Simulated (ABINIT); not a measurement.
TePtSe:

```
Pt Te Se
1.0
     3.90767    0.00000    0.00000
    -1.95383    3.38414    0.00000
     0.00000    0.00000    5.34241
Pt Te Se
1 1 1
Direct
  0.33333 0.66667 0.99249
  0.00000 0.00000 0.25261
  0.66667 0.33333 0.75490
```

The cell comes from a database or a generator and needn't be the stable form of this composition.

```yaml
Program: ABINIT 10.8.3 (patched build)
Task: relaxation of cell and atoms
Functional: PBEsol
Potentials_or_basis: PseudoDojo NC SR PBEsol v0.4.1 standard
Cutoff: 1170 eV
k_mesh: 4 × 4 × 2
Occupations: fermi-dirac, width 0.05 eV
Spin: no spin polarisation
```

At the start: pressure -2.4 GPa; volume 23.55 Å³/atom.

**Question.** Where does the relaxation end?

**Answer.** Over 9 steps the energy falls by 16.9 meV/atom and the volume is 22.05 Å³/atom (-6.4 %); space group P3m1 (No. 156, to 0.05 Å).

Step by step:
| step | energy change (eV) | largest force (eV/Å) | pressure (GPa) | volume (Å³) |
| --- | --- | --- | --- | --- |
| 1 | 0.0000 | 0.1679 | -2.37 | 70.65 |
| 2 | -0.0072 | 0.1576 | -1.64 | 70.14 |
| 3 | -0.0251 | 0.2133 | 0.23 | 68.01 |
| 4 | -0.0308 | 0.1666 | 1.27 | 66.77 |
| 5 | -0.0362 | 0.0392 | 0.68 | 66.71 |
| 6 | -0.0432 | 0.1387 | -0.22 | 66.64 |
| 7 | -0.0482 | 0.1388 | -0.40 | 66.43 |
| 8 | -0.0498 | 0.1088 | 0.24 | 66.34 |
| 9 | -0.0506 | 0.0020 | 0.05 | 66.14 |

Final structure:
```yaml
crystal:
  lattice:
    - [3.91094, 0.00000, 0.00000]
    - [-1.95547, 3.38697, 0.00000]
    - [0.00000, 0.00000, 4.99335]
  atoms:
    - { symbol: Pt, position: [0.33333, 0.66667, 0.98961] }
    - { symbol: Te, position: [0.00000, 0.00000, 0.26648] }
    - { symbol: Se, position: [0.66667, 0.33333, 0.74391] }
```

Caveat: the k mesh is coarse (spacing up to 0.59 Å⁻¹), so the values aren't converged.

Time and hardware: the PBEsol cell relaxation behind this (3 atoms in its input) took 10 min (wall time) on one thread of Arm Neoverse V2. Command: `abinit run.abi > log 2>&1`. The host was shared, so the time is rough.
